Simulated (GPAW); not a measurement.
Wanted: an ASE script for a GPAW 26.7.0 run.

* Task: band structure
* Functional: LDA
* Potentials or basis: the program's PAW data sets (release 1.2.1) made for this functional
* Cutoff: 800 eV
* Basis: pw
* k mesh: 7 × 7 × 7
* Occupations: fermi-dirac, width 0.05 eV
* Spin: no spin polarisation
* Maxiter: 150
* Band path: GXYSGZS1NPY1Z,XP
* Band points: 60

The system is BaO2.

```
Ba O
1.0
    -1.90080    1.90080    3.38930
     1.90080   -1.90080    3.38930
     1.90080    1.90080   -3.38930
Ba O
1 2
Direct
  0.00000 0.00000 0.00000
  0.60930 0.60930 0.00000
  0.39070 0.39070 0.00000
```

One way to write it, as run:

run.py

```python
from ase import Atoms
from ase.dft.bandgap import bandgap
from ase.io import write
from ase.units import GPa
from gpaw import GPAW, PW

atoms = Atoms(['Ba', 'O', 'O'],
              cell=[[-1.9008, 1.9008, 3.3893],
                    [1.9008, -1.9008, 3.3893],
                    [1.9008, 1.9008, -3.3893]],
              scaled_positions=[[0.0, 0.0, 0.0],
                                [0.6093, 0.6093, 0.0],
                                [0.3907, 0.3907, 0.0]],
              pbc=True)

calc = GPAW(mode=PW(800),
            xc='LDA',
            kpts={'size': (7, 7, 7), 'gamma': True},
            occupations={'name': 'fermi-dirac', 'width': 0.05},
            nbands=21,
            convergence={'density': 1e-05, 'energy': 1e-05},
            maxiter=150,
            txt='gpaw.txt')
atoms.calc = calc
energy = atoms.get_potential_energy()
forces = atoms.get_forces()
stress = atoms.get_stress()
calc.write('gs.gpw')
write('result.traj', atoms)
print(f'Energy: {energy:.6f} eV')
print('Forces (eV/A):')
print(forces.round(4))
print('Stress (GPa):', (stress / GPa).round(3))
print('Fermi level:', round(calc.get_fermi_level(), 4), 'eV')
print(f'Gap: {bandgap(calc)[0]:.4f} eV, direct: {bandgap(calc, direct=True)[0]:.4f} eV')

path = atoms.cell.bandpath('GXYSGZS1NPY1Z,XP', npoints=60, eps=1e-4)
bs_calc = calc.fixed_density(kpts=path, symmetry='off', nbands=33,
                             convergence={'bands': 'CBM+6.0', 'eigenstates': 1e-6}, txt='bands.txt')
bs = bs_calc.band_structure()
bs.write('bs.json')
print(f'Gap on the path: {bandgap(bs_calc)[0]:.4f} eV')
```

Potentials or basis: the program's PAW data sets (release 1.2.1) made for this functional, pw.

Launch:

```bash
$ OMP_NUM_THREADS=1 python run.py
```

It gave:

| Quantity | Value |
| --- | --- |
| Pressure | -3.9 GPa |
| Largest force | 0.498 eV/Å |
| Band gap on the k mesh | 2.04 eV, indirect (least direct gap 2.06 eV) |
| Band gap along the path | 1.97 eV, direct |

Caveat: spin-orbit coupling is left out, which moves the levels of the heavy elements.

It took 38 s on 1 thread of AMD EPYC 9R45 96-Core Processor (Zen 5), on a shared host, peak memory 0.36 GiB.
